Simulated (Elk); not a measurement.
# NiI2 (R-3m) in Elk: bands dos with TB-mBJ

Aim: the bands dos of NiI2 with TB-mBJ.

Program: Elk 11.2.3 (patched build). These are calculated values, not measurements. Logs are shortened: lines on timing, memory, paths and dates and some standing lists are left out, and cuts for length are marked.

### 1 The crystal as given

The structure is trigonal, space group R-3m (No. 166). The conventional cell has a = 3.892 Å, b = 3.892 Å, c = 19.634 Å, α = 90.00°, β = 90.00°, γ = 120.00°. I (site symmetry 3m) has 3 Ni at 2.78 Å as nearest neighbours. Around Ni (site symmetry -3m) lie 6 I at 2.78 Å.

### 2 Bands dos, TB-mBJ, collinear spin, ferromagnetic start

Input file elk.in:

```
tasks
  0
  21
  10

xctype
  100 208 12

rgkmax
  8.0

gmaxvr
  14.0

lmaxapw
  10

lmaxo
  10

nrmtscf
  1.5

nempty
  12

epsengy
  1e-05

maxscl
  120

stype
  3

swidth
  0.001837466

spinpol
  .true.

reducebf
  0.5

mixtype
  1

beta0
  0.15

metagga
  .true.

wplot
  200 100 1
  -0.6 0.5

plot1d
  3 80
  0.0 0.0 0.0
  0.5 0.0 0.0
  0.5 0.1863137503 -0.1863137503

sppath
  './'

avec
  3.67740703852 2.12315194353 12.36762757703
  -3.67740703852 2.12315194353 12.36762757703
  0.00000000000 -4.24630388725 12.36762757703

atoms
  2
  'I.in'
  2
  0.7500000000 0.7500000000 0.7500000000   0.000 0.000 0.000
  0.2500000000 0.2500000000 0.2500000000   0.000 0.000 0.000
  'Ni.in'
  1
  0.0000000000 0.0000000000 0.0000000000   0.000 0.000 1.000

ngridk
  8 8 8
```

Input file I.in:

```
 'I'                                        : spsymb
 'iodine'                                   : spname
  -53.0000                                  : spzn
   231332.6972                              : spmass
  0.274721E-06    2.6000    38.8784    600    : rminsp, rmt, rmaxsp, nrmt
  17                                        : nstsp
   1   0   1   2.00000  T                   : nsp, lsp, ksp, occsp, spcore
   2   0   1   2.00000  T
   2   1   1   2.00000  T
   2   1   2   4.00000  T
   3   0   1   2.00000  T
   3   1   1   2.00000  T
   3   1   2   4.00000  T
   3   2   2   4.00000  T
   3   2   3   6.00000  T
   4   0   1   2.00000  T
   4   1   1   2.00000  T
   4   1   2   4.00000  T
   4   2   2   4.00000  F
   4   2   3   6.00000  F
   5   0   1   2.00000  F
   5   1   1   2.00000  F
   5   1   2   3.00000  F
   1                                        : apword
    0.1500   0  F                           : apwe0, apwdm, apwve
   0                                        : nlx
   5                                        : nlorb
   0   2                                    : lorbl, lorbord
    0.1500   0  F                           : lorbe0, lorbdm, lorbve
    0.1500   1  F
   1   2                                    : lorbl, lorbord
    0.1500   0  F                           : lorbe0, lorbdm, lorbve
    0.1500   1  F
   2   2                                    : lorbl, lorbord
    0.1500   0  F                           : lorbe0, lorbdm, lorbve
    0.1500   1  F
   2   2                                    : lorbl, lorbord
    0.1500   0  F                           : lorbe0, lorbdm, lorbve
   -1.8184   0  T
   0   2                                    : lorbl, lorbord
    0.1500   0  F                           : lorbe0, lorbdm, lorbve
   -0.6456   0  T
```

Input file Ni.in:

```
 'Ni'                                       : spsymb
 'nickel'                                   : spname
  -28.0000                                  : spzn
   106991.5231                              : spmass
  0.377964E-06    2.4000    41.5377    500    : rminsp, rmt, rmaxsp, nrmt
  10                                        : nstsp
   1   0   1   2.00000  T                   : nsp, lsp, ksp, occsp, spcore
   2   0   1   2.00000  T
   2   1   1   2.00000  T
   2   1   2   4.00000  T
   3   0   1   2.00000  T
   3   1   1   2.00000  F
   3   1   2   4.00000  F
   3   2   2   4.00000  F
   3   2   3   4.00000  F
   4   0   1   2.00000  F
   1                                        : apword
    0.1500   0  F                           : apwe0, apwdm, apwve
   0                                        : nlx
   5                                        : nlorb
   0   2                                    : lorbl, lorbord
    0.1500   0  F                           : lorbe0, lorbdm, lorbve
    0.1500   1  F
   1   2                                    : lorbl, lorbord
    0.1500   0  F                           : lorbe0, lorbdm, lorbve
    0.1500   1  F
   2   2                                    : lorbl, lorbord
    0.1500   0  F                           : lorbe0, lorbdm, lorbve
    0.1500   1  F
   1   2                                    : lorbl, lorbord
    0.1500   0  F                           : lorbe0, lorbdm, lorbve
   -2.5905   0  T
   2   2                                    : lorbl, lorbord
    0.1500   0  F                           : lorbe0, lorbdm, lorbve
   -0.3317   0  T
```

Potentials or basis: APW+lo.

Started as:

```sh
$ OMP_NUM_THREADS=8 elk
```

INFO.OUT:

```text
┌─────────────────────────┐
│ Elk code version 11.2.3 │
└─────────────────────────┘

All units are atomic (Hartree, Bohr, etc.)

┌─────────────────────────────────────────────────┐
│ Ground-state run starting from atomic densities │
└─────────────────────────────────────────────────┘

Lattice vectors :
   3.677407039       2.123151944       12.36762758
  -3.677407039       2.123151944       12.36762758
   0.000000000      -4.246303887       12.36762758

Reciprocal lattice vectors :
  0.8542956003      0.4932277948      0.1693449362
 -0.8542956003      0.4932277948      0.1693449362
 -0.8876641796E-18 -0.9864555896      0.1693449361

Unit cell volume      :    579.3759024
Brillouin zone volume :   0.4281334664

Muffin-tin inner radius fraction :   0.1000000000E-01

Nuclei treated as point charges

Species : 1 (I)
 parameters loaded from : I.in
 name : iodine
 nuclear charge    :   -53.00000000
 electronic charge :    53.00000000
 atomic mass :    231332.6972
 muffin-tin radius :    2.600000000
 number of radial points in muffin-tin :   1797
 inner part over the whole radius :   0.9972119356E-02
 number on inner part of muffin-tin    :   1187
 approximate nuclear radius :   0.9002358621E-04
 number of mesh points to nuclear radius :    437
 atomic positions (lattice), magnetic fields (Cartesian) :
  1 :  -0.25000000 -0.25000000 -0.25000000    0.00000000  0.00000000  0.00000000
  2 :   0.25000000  0.25000000  0.25000000    0.00000000  0.00000000  0.00000000

Species : 2 (Ni)
 parameters loaded from : Ni.in
 name : nickel
 nuclear charge    :   -28.00000000
 electronic charge :    28.00000000
 atomic mass :    106991.5231
 muffin-tin radius :    2.400000000
 number of radial points in muffin-tin :   1497
 inner part over the whole radius :   0.9983131098E-02
 number on inner part of muffin-tin    :    986
 approximate nuclear radius :   0.7325707712E-04
 number of mesh points to nuclear radius :    344
 atomic positions (lattice), magnetic fields (Cartesian) :
  1 :   0.00000000  0.00000000  0.00000000    0.00000000  0.00000000  1.00000000

Total number of atoms per unit cell :    3
Total muffin-tin volume :    205.1501891
 ratio of muffin-tin to unit cell volume :   0.3540882322

Spin treatment :
 spin-polarised
[... 66 lines left out ...]

┌─────────────────┐
│ Loop number : 1 │
└─────────────────┘

Energies :
 Fermi                       :    -0.56154879394558
 sum of occupied eigenvalues :     -10074.589428005
 electron kinetic            :      16929.747167760
 core electron kinetic       :      16267.332047965
 Coulomb                     :     -32493.062940835
 Coulomb potential           :     -25785.658381987
 nuclear-nuclear             :     -1496.3058208583
 electron-nuclear            :     -36233.260750406
 Madelung                    :     -19600.233749841
 xc potential                :     -1218.6692334378
 xc effective B-field        :    -0.14968522475900E-02
 external B-field            :      0.0000000000000
 exchange                    :      0.0000000000000
 correlation                 :      0.0000000000000
 electron entropic           :    -0.37647243628212E-02
[... 26 lines left out ...]
Moments :
 interstitial                :  -0.3975528433E-01
 muffin-tins
  species : 1 (I)
   atom 1                    :  -0.1945978051E-01
   atom 2                    :  -0.1945978051E-01
  species : 2 (Ni)
   atom 1                    :  -0.1056828343
 total in muffin-tins        :  -0.1446023953
 total moment                :  -0.1843576796

Tran-Blaha '09 constant c :    1.432419935

┌─────────────────┐
│ Loop number : 2 │
└─────────────────┘

Energies :
 Fermi                       :    -0.98298811023831E-01
 sum of occupied eigenvalues :     -9812.1855593775
 electron kinetic            :      16729.490265272
 core electron kinetic       :      16165.703954991
 Coulomb                     :     -32225.185933921
 Coulomb potential           :     -25749.288898317
 nuclear-nuclear             :     -1496.3058208583
 electron-nuclear            :     -35733.606851837
 Madelung                    :     -19350.541484763
 xc potential                :     -792.23494422939
 xc effective B-field        :    -0.17148652127331
 external B-field            :      0.0000000000000
 exchange                    :      0.0000000000000
 correlation                 :      0.0000000000000
 electron entropic           :    -0.25071076168428E-02
[... 26 lines left out ...]
Moments :
 interstitial                :   0.2857467418E-01
 muffin-tins
  species : 1 (I)
   atom 1                    :  -0.1443753829E-01
   atom 2                    :  -0.1443753829E-01
  species : 2 (Ni)
   atom 1                    :   -1.999701522
 total in muffin-tins        :   -2.028576599
 total moment                :   -2.000001925

Tran-Blaha '09 constant c :    1.316111379

RMS change in Kohn-Sham potential (target) :    341.2334554     (   1000000.000    )
Absolute change in total energy (target)   :    67.62136204     (  0.1000000000E-05)

[... 31 loops left out; their totals and residuals stand in TOTENERGY.OUT and RMSDVS.OUT ...]

┌──────────────────┐
│ Loop number : 34 │
└──────────────────┘

Energies :
 Fermi                       :     0.19314704810698
 sum of occupied eigenvalues :     -9568.3514200629
 electron kinetic            :      16650.169581938
 core electron kinetic       :      16117.544606492
 Coulomb                     :     -31981.733875882
 Coulomb potential           :     -25640.381470047
 nuclear-nuclear             :     -1496.3058208583
 electron-nuclear            :     -35356.734560758
 Madelung                    :     -19161.543140858
 xc potential                :     -577.98441634607
 xc effective B-field        :    -0.15511563120943
 external B-field            :      0.0000000000000
 exchange                    :      0.0000000000000
 correlation                 :      0.0000000000000
 electron entropic           :    -0.29361145158228E-08
[... 26 lines left out ...]
Moments :
 interstitial                :  -0.8806438230E-01
 muffin-tins
  species : 1 (I)
   atom 1                    :  -0.1786167313
   atom 2                    :  -0.1786167313
  species : 2 (Ni)
   atom 1                    :   -1.554703798
 total in muffin-tins        :   -1.911937261
 total moment                :   -2.000001643

Tran-Blaha '09 constant c :    1.244309341

RMS change in Kohn-Sham potential (target) :   0.6512906208E-03 (   1000000.000    )
Absolute change in total energy (target)   :   0.5699330359E-06 (  0.1000000000E-05)

Convergence targets achieved

┌──────────────────┐
│ Loop number : 35 │
└──────────────────┘

Energies :
 Fermi                       :     0.19314714613325
 sum of occupied eigenvalues :     -9568.3514049960
 electron kinetic            :      16650.169587849
 core electron kinetic       :      16117.544610250
 Coulomb                     :     -31981.733879842
 Coulomb potential           :     -25640.381464536
 nuclear-nuclear             :     -1496.3058208583
 electron-nuclear            :     -35356.734570316
 Madelung                    :     -19161.543147574
 xc potential                :     -577.98441265694
 xc effective B-field        :    -0.15511565540142
 external B-field            :      0.0000000000000
 exchange                    :      0.0000000000000
 correlation                 :      0.0000000000000
 electron entropic           :    -0.29360960025318E-08
[... 26 lines left out ...]
Moments :
 interstitial                :  -0.8806432116E-01
 muffin-tins
  species : 1 (I)
   atom 1                    :  -0.1786167762
   atom 2                    :  -0.1786167762
  species : 2 (Ni)
   atom 1                    :   -1.554703770
 total in muffin-tins        :   -1.911937322
 total moment                :   -2.000001643

Tran-Blaha '09 constant c :    1.244309366

┌──────────────────────────────┐
│ Self-consistent loop stopped │
└──────────────────────────────┘

Warning : core states of species 1 leak from the muffin-tin :   0.1926823116E-03

Warning : core states of species 2 leak from the muffin-tin :   0.2277979407E-03

Wrote STATE.OUT
```

It took 41 min on 8 threads of Arm Neoverse V2, shared host; peak memory 3.5 GiB.

Results:

```
Band gap on the k mesh  : 1.35 eV, indirect (least direct gap 1.70 eV)
Band gap along the path : 1.67 eV, indirect (least direct gap 1.96 eV)
Net moment              : -2.00 μB per cell
Site moments            : I -0.18; Ni -1.55 μB
```

Levels at the corners of the path, in eV from the valence-band top:
Spin up:
```
point  band 22  band 23  band 24  band 25  band 26  band 27
    Γ    -0.20    -0.04    -0.04     2.07     2.07     5.16
    L    -1.79    -1.40    -1.40     1.89     1.90     4.53
   B1    -1.76    -1.65    -1.56     1.79     1.87     4.69
```
Spin down:
```csv
point,band 22,band 23,band 24,band 25,band 26,band 27,band 28,band 29,band 30,band 31
Γ,-0.36,-0.21,-0.21,0.00,0.00,5.06,5.67,7.39,7.39,8.72
L,-2.48,-2.21,-1.50,-1.17,-0.50,4.38,5.82,7.41,7.58,8.79
B1,-2.66,-2.23,-2.20,-0.95,-0.82,4.55,5.98,7.71,8.87,9.26
```

States per cell in windows of 0.5 eV (zero at the valence-band top; states under -8 eV left out):
```
from (eV)    up  down  Ni3_d_down  Ni3_d_up  I1_p_down  I2_p_down  I1_p_up  I2_p_up
     -8.0  0.00  0.00        0.00      0.00       0.00       0.00     0.00     0.00
     -7.5  0.00  0.00        0.00      0.00       0.00       0.00     0.00     0.00
     -7.0  0.00  0.00        0.00      0.00       0.00       0.00     0.00     0.00
     -6.5  0.00  0.00        0.00      0.00       0.00       0.00     0.00     0.00
     -6.0  0.00  0.00        0.00      0.00       0.00       0.00     0.00     0.00
     -5.5  0.00  0.00        0.00      0.00       0.00       0.00     0.00     0.00
     -5.0  0.14  0.54        0.20      0.01       0.08       0.08     0.03     0.03
     -4.5  0.62  2.03        1.24      0.04       0.19       0.19     0.13     0.13
     -4.0  0.87  1.16        0.46      0.08       0.17       0.17     0.19     0.19
     -3.5  0.53  1.31        0.96      0.16       0.08       0.08     0.09     0.09
     -3.0  1.06  1.57        1.19      0.54       0.09       0.09     0.13     0.13
     -2.5  2.31  1.17        0.37      1.44       0.23       0.23     0.24     0.24
     -2.0  1.84  0.69        0.10      0.65       0.18       0.18     0.37     0.37
     -1.5  1.07  0.71        0.09      0.28       0.20       0.20     0.26     0.26
     -1.0  0.51  1.29        0.17      0.06       0.39       0.39     0.15     0.15
     -0.5  0.05  0.53        0.06      0.00       0.17       0.17     0.02     0.02
      0.0  0.00  0.01        0.00      0.00       0.00       0.00     0.00     0.00
      0.5  0.00  0.00        0.00      0.00       0.00       0.00     0.00     0.00
      1.0  0.19  0.00        0.00      0.14       0.00       0.00     0.01     0.01
      1.5  1.45  0.00        0.00      1.07       0.00       0.00     0.10     0.10
      2.0  0.37  0.00        0.00      0.27       0.00       0.00     0.03     0.03
      2.5  0.00  0.00        0.00      0.00       0.00       0.00     0.00     0.00
      3.0  0.00  0.01        0.00      0.00       0.00       0.00     0.00     0.00
      3.5  0.06  0.10        0.00      0.00       0.00       0.00     0.00     0.00
      4.0  0.21  0.28        0.00      0.00       0.02       0.02     0.01     0.01
      4.5  0.44  0.39        0.00      0.01       0.03       0.03     0.03     0.03
      5.0  0.20  0.17        0.00      0.00       0.01       0.01     0.01     0.01
      5.5  0.20  0.20        0.00      0.00       0.01       0.01     0.01     0.01
      6.0  0.78  0.82        0.01      0.02       0.02       0.02     0.02     0.02
      6.5  0.61  0.60        0.01      0.02       0.02       0.02     0.02     0.02
      7.0  0.76  0.74        0.01      0.02       0.03       0.03     0.03     0.03
      7.5  0.99  0.99        0.02      0.02       0.04       0.04     0.04     0.04
```

Caveat: no other magnetic states were tried; this is a model potential without an energy functional, so only levels have meaning; the moments came out against the seed fields; their overall sign has no meaning; spin-orbit coupling is left out, which moves the levels of the heavy elements; some core charge leaks from the spheres.
